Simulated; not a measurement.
## ZrIr: a fit and a missing row

ZrIr, Pm-3m, a = 3.305 Å. The structure is a COD entry; whether it is the stable form wasn't checked. The program: PBE, PAW, 420 eV, Γ-centred 12×12×12 mesh on 2 atoms, Gaussian smearing 0.10 eV; no spin polarisation. Symmetry fixes shape and atoms, so the cell is only scaled; pressure is positive in compression.

```tsv
V (Å³/atom)	P (GPa)
15.877	32.06
16.418	22.01
16.960	13.46
17.501	6.19
18.042	0.01
18.583	-5.26
19.125	?
19.846	-14.69
```

Question: Take V0 = 18.042 Å³/atom, count pressures from its P0 = 0.01 GPa, fit the third-order Birch–Murnaghan form to the other rows, and predict the missing pressure.

Answer: With the Eulerian strain f = ½[(V0/V)^(2/3) − 1] and y = (P − P0)/[3f(1 + 2f)^(5/2)], the form is the line y = B0 + 1.5 B0 (B0′ − 4) f. Rows (f, y): 0.04448, 194.1; 0.03245, 193.1; 0.02105, 192.1; 0.01025, 191.0; -0.00975, 189.3; -0.03078, 186.6. Means f = 0.01128, y = 191.03; Σ(Δf)² = 0.003858, ΣΔfΔy = 0.3789; the slope is their ratio. y = 189.9 + 98.22 f GPa, so B0 = 189.9 GPa and B0′ = 4 + 2 × (98.22)/(3 × 189.9) = 4.34. At V = 19.125, f = -0.01906, y = 188.03 and P = -9.75 GPa. The run gave -9.74 GPa, so the fit is 0.01 GPa too low, within the rms miss on the fitted rows (0.02 GPa).

Spin–orbit coupling is left out, which can shift energies with elements as heavy as these.

Wall-clock times with 2 atoms in the input, where recorded: PBE single point (7 runs), 2.1 to 3 s each; PBE cell relaxation, 13 s. They ran on one thread of Arm Neoverse V2. Launch command: `dft run input.yaml --threads 1 --pin off --max-ram 2560MiB --backend cpu --events-out ev --progress --plain --runs-dir out`. Each time covers all that its run computed. The hosts were shared, so the times are rough. The program was a development build.
